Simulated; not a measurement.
A crystal relaxed with r2SCAN in a PAW code has space group Pm-3m (No. 221) and a = 4.223 Å.

```json
{"atom": "Xx", "site": "3c", "x": "0.0000", "y": "0.5000", "z": "0.5000"}
{"atom": "Zn", "site": "1a", "x": "0.0000", "y": "0.0000", "z": "0.0000"}
{"atom": "O", "site": "3d", "x": "0.5000", "y": "0.0000", "z": "0.0000"}
{"atom": "O", "site": "1b", "x": "0.5000", "y": "0.5000", "z": "0.5000"}
```

With r2SCAN the valence top lies at M and the conduction bottom at Γ, 3.05 eV higher; the smallest vertical gap, at Γ, is 4.29 eV. With HSE06 the valence top lies at M and the conduction bottom at Γ, 4.21 eV higher; the smallest vertical gap, at Γ, is 5.29 eV. Meshes: r2SCAN 6×6×6, HSE06 4×4×4. r2SCAN's ε∞ is 3.4 in all directions.

Question: Which element is Xx?
A. Hg
B. Ca
C. Be
D. Mg

Answer: D. Xx is Mg: Mg3ZnO4 (Pm-3m) from a database structure. Around Mg lie 6 O at 2.11 Å; around Zn lie 6 O at 2.11 Å; around O lie 4 Mg at 2.11 Å and 2 Zn at 2.11 Å; around O lie 6 Mg at 2.11 Å.

Calculated for a static, non-magnetic cell.

The meshes of the hybrids are coarse, so their gaps aren't converged to the digits shown.

Run times: 6 timed runs behind this (inputs of 8 atoms) took 2.2 to 43 s of wall time each (median 6.6 s), on 4 threads of Arm Neoverse V1. Among them: r2SCAN single point, 3 s; r2SCAN relaxation, 9.4 s; HSE06 single point, 34 s. The times give a sense of scale, and aren't a controlled comparison. The hosts were shared, and the program was a development build.
